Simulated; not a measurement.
Crystal: MnSe.

```
CELL_PARAMETERS angstrom
0.00000 2.73429 2.73429
2.73429 0.00000 2.73429
2.73429 2.73429 0.00000
ATOMIC_POSITIONS crystal
Se 0.50000 0.50000 0.50000
Mn 0.00000 0.00000 0.00000
```

The cell is a database's computed one.

Base run:

* Program: an electronic-structure code
* Functional: PBEsol
* Potentials or basis: built-in PAW
* Cutoff: 420 eV (not typed: the program's choice for these potentials)
* k mesh: 6 × 6 × 6
* Occupations: fermi-dirac, width 0.05 eV
* Spin: non-collinear spin, ferromagnetic start, spin-orbit coupling
* Starting moments: [[0.0, 0.0, 0.0], [2.309, 2.309, 2.309]] μB

Its results: band gap on the k mesh none (metal or under the smearing width); pressure -6.7 GPa; net moment 4.63 μB per cell.

The run is repeated on the same cell with these changes: functional from PBEsol to LDA; moments at the start from [0.0, 0.0, 0.0, 2.31, 2.31, 2.31] to [0.0, 0.0, 0.0, 0.0, 0.0, 4.0]. What comes out?

Band gap on the k mesh none (metal or under the smearing width); pressure -10.1 GPa; net moment 4.53 μB per cell.

Caveats: a cell with one magnetic atom can't hold antiferromagnetic order, which such compounds often take; semilocal functionals often make such compounds metallic where correlation or magnetic order opens a gap, which also shifts bond lengths; the PAW data sets come from PBE, with cores solved anew for the run's functional, which leaves a small shift of forces and pressure; the thresholds are loose for stress.

Wall-clock times with 2 atoms in the input: LDA band structure with spin-orbit coupling, 28 s; PBEsol band structure with spin-orbit coupling, 29 s. They ran on 2 threads of Arm Neoverse V2. Launch command: `dft run input.yaml --threads 2 --pin off --max-ram 5632MiB --backend cpu --events-out ev --progress --plain --runs-dir out`. The times give a sense of scale, and aren't a controlled comparison. The hosts were shared with other jobs. The program was a development build.
